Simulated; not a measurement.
The system is LiCl.

```xyz
2
Lattice="0.0000 2.5648 2.5648 2.5648 0.0000 2.5648 2.5648 2.5648 0.0000" Properties=species:S:1:pos:R:3 pbc="T T T"
Cl    2.5648    2.5648    2.5648
Li    0.0000    0.0000    0.0000
```

* Program: an electronic-structure code
* Task: relaxation of cell and atoms
* Functional: RPBE
* Dispersion: D3(BJ)
* Potentials or basis: built-in PAW
* Cutoff: 420 eV (not typed: the program's choice for these potentials)
* k mesh: 9 × 9 × 9
* Occupations: fermi-dirac, width 0.05 eV
* Spin: no spin polarisation

At the start: volume 16.87 Å³/atom.

Task: Where does the relaxation end?

Result: It ends after 6 steps and the volume is 13.50 Å³/atom (-20.0 %); space group Fm-3m (No. 225, to 0.05 Å).

Step by step:
```
step  energy change (eV)  largest force (eV/Å)  volume (Å³)
   1              0.0000                0.0000        33.74
   2             -0.1701                0.0000        29.04
   3             -0.1879                0.0000        26.12
   4             -0.1929                0.0000        27.11
   5             -0.1930                0.0000        27.01
   6             -0.1928                0.0000        27.01
```

Final structure:
```
Cl Li
1.0
     0.00000    2.38137    2.38137
     2.38137    0.00000    2.38137
     2.38137    2.38137    0.00000
Cl Li
1 1
Direct
  0.50000 0.50000 0.50000
  0.00000 0.00000 0.00000
```

Caveat: the volume moved by over 15 %; the plane-wave basis is chosen anew once the cell has moved, so the energies of steps on either side of that aren't comparable; the volume moved by -20 % from the deposited cell, more than functionals usually miss; the PAW data sets come from PBE, with cores solved anew for the run's functional, which leaves a small shift of forces and pressure.

The RPBE+D3(BJ) cell relaxation behind this (2 atoms in its input) took 2.6 s on 2 threads of Arm Neoverse V1, with a peak memory of 0.29 GiB. Command: `dft run input.yaml --threads 2 --pin off --max-ram 5632MiB --backend cpu --events-out ev --progress --plain --runs-dir out`. The host was shared with other jobs. The program was a development build.
